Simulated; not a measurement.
Runs of the program on AlP. Symmetry: F-43m, No. 216, cubic system. The conventional cell has a = 5.451 Å, b = 5.451 Å, c = 5.451 Å, α = 90.00°, β = 90.00°, γ = 90.00°. P (site symmetry -43m) has 4 Al at 2.36 Å as nearest neighbours. Around Al (site symmetry -43m) lie 4 P at 2.36 Å.

```csv
task,level,spin,cell,k mesh,cutoff (eV),smearing,basis error allowed,gap on the mesh (eV),pressure (GPa)
relaxation of cell and atoms,PBEsol+D3(BJ),"collinear, ferromagnetic start",relaxed,8 × 8 × 8,-,fermi-dirac 0.05 eV,0.001 eV/atom,1.40,0.0
single point,PBEsol,off,as given,8 × 8 × 8,218,gaussian 0.1 eV,0.001 eV/atom,1.43,0.9
phonons,LDA,off,as given,6 × 6 × 6,239,tetrahedron,0.001 eV/atom,1.43,-
phonons,RPBE+D4,off,as given,6 × 6 × 6,237,gaussian 0.05 eV,0.001 eV/atom,1.65,-
single point,LDA,off,as given,8 × 8 × 8,219,gaussian 0.02 eV,0.001 eV/atom,(b),(a)
single point,PBE,off,as given,6 × 6 × 6,176,fermi-dirac 0.06 eV,0.004 eV/atom,1.57,2.7
single point,PBE,off,as given,8 × 8 × 8,218,gaussian 0.02 eV,0.001 eV/atom,1.57,2.7
```

Alike in all rows: potentials or basis all-electron LAPW, scalar-relativistic.

Q: Fill in the values left out.

A: (a) -0.9; (b) 1.44.

Caveats: the starting moments weren't kept (some runs).

A k mesh can miss the band edges.

Wall-clock times: PBE single point (2 runs, 2 atoms), 1.9 to 4.1 s each; LDA single point (2 atoms), 4.1 s; PBEsol single point (2 atoms), 4.1 s; LDA phonon run, 13 s; RPBE+D4 phonon run, 14 s; PBEsol+D3(BJ) cell relaxation (2 atoms), 25 s. They ran on one thread of Arm Neoverse V2. This isn't a like-for-like benchmark. The hosts were shared, and the program was a development build.
